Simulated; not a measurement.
**Convergence of HgTe with the plane-wave cutoff**

All numbers below come from DFT PBE, scalar-relativistic, plane waves, PAW.

```
CELL_PARAMETERS angstrom
4.65544 0.00000 0.00000
-2.32772 4.03173 0.00000
0.00000 0.00000 10.42319
ATOMIC_POSITIONS crystal
Hg 0.31614 0.31614 0.00000
Hg 0.00000 0.68386 0.66667
Hg 0.68386 0.00000 0.33333
Te 0.48557 0.48557 0.50000
Te 0.00000 0.51443 0.16667
Te 0.51443 0.00000 0.83333
```

The Γ-centred k-mesh is 6×6×4. The occupation rule is Gaussian smearing, 0.02 eV. The spin treatment is unpolarised and the valence charge of the PAW sets is Hg 20, Te 16.

The atoms stay fixed while the plane-wave cutoff is varied. ΔE is the energy extrapolated to zero smearing, less that of the reference run (850 eV). The cell isn't necessarily relaxed at this level. Spin–orbit coupling is left out. Pressure is positive in compression and holds a correction for the finite cutoff (Pulay stress).

Times are rough; the reference took 78 s on 1 thread of Intel(R) Xeon(R) Processor @ 2.70GHz, with other jobs on the host, peak memory 0.98 GiB.

(1) Tried: 150, 200, 250, 300, 350, 380, 420, 460, 520, 600, 700, 850 eV. From which plane-wave cutoff on does the energy per atom stay within 100, 10 and 1 meV of the reference?

## Answers

(1) 300 for 100 meV, 350 for 10 meV, 460 for 1 meV. The reference itself isn't shown to be converged. At 350 eV, where the energy is within 10 meV, force components already agree to within 0.002 eV/Å, where the largest force is 0.145 eV/Å.

| cutoff (eV) | ΔE (meV/atom) | P (GPa) | largest change of a force component (eV/Å) | gap on mesh (eV) | plane waves at Γ | wall time (s) |
| --- | --- | --- | --- | --- | --- | --- |
| 150 | 55318 | 2.81 | 1.137 | 0.680 | 825 | 9.1 |
| 200 | 8927 | 0.00 | 0.165 | 0.521 | 1297 | 9.2 |
| 250 | 1146 | 1.25 | 0.057 | 0.627 | 1731 | 11 |
| 300 | 94.2 | 1.14 | 0.024 | 0.641 | 2369 | 16 |
| 350 | 5.18 | 1.06 | 0.002 | 0.645 | 2917 | 22 |
| 380 | 2.50 | 1.06 | 0.001 | 0.645 | 3315 | 25 |
| 420 | 1.70 | 1.05 | 0.001 | 0.645 | 3809 | 30 |
| 460 | 0.76 | 1.05 | 0.001 | 0.645 | 4399 | 22 |
| 520 | 0.23 | 1.05 | 0.000 | 0.645 | 5229 | 26 |
| 600 | 0.10 | 1.05 | 0.000 | 0.645 | 6605 | 32 |
| 700 | 0.04 | 1.05 | 0.000 | 0.645 | 8223 | 54 |
| 850 | 0.00 | 1.05 | 0.000 | 0.645 | 10993 | 78 |

This form isn't the usual stable structure of the compound.